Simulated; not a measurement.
Theory: DFT PBE, scalar-relativistic, plane waves, PAW.

Cutoff 420 eV; k points 14×14×16 on the computed 2-atom cell (Γ-centred); Gaussian smearing, width 0.10 eV; no spin polarisation.

Structure with the computed forces (eV/Å) in the last three columns:

```xyz
2
Lattice="-0.0563 2.1803 2.1254 2.1116 -0.0723 2.1413 2.0440 2.1287 -0.0047" Properties=species:S:1:pos:R:3:forces:R:3 pbc="T T T" pressure_GPa=22.19
W     0.0057   -0.0110    0.0610   -0.1200    0.0390   -0.6130
N     2.0439    2.1294    2.0700    0.1200   -0.0390    0.6130
```

Stress tensor (GPa, compression positive):

```
28.96 -4.73 -0.44
-4.73 10.37 -0.26
-0.44 -0.26 27.24
```

Spin–orbit coupling is left out, which can shift energies with elements as heavy as these. Spin polarisation was left out, and a magnetic state may lie lower.

Run time: the PBE single point behind this (2 atoms in its input) took 75 s (wall time) on one thread (processor not recorded). The program was a development build.
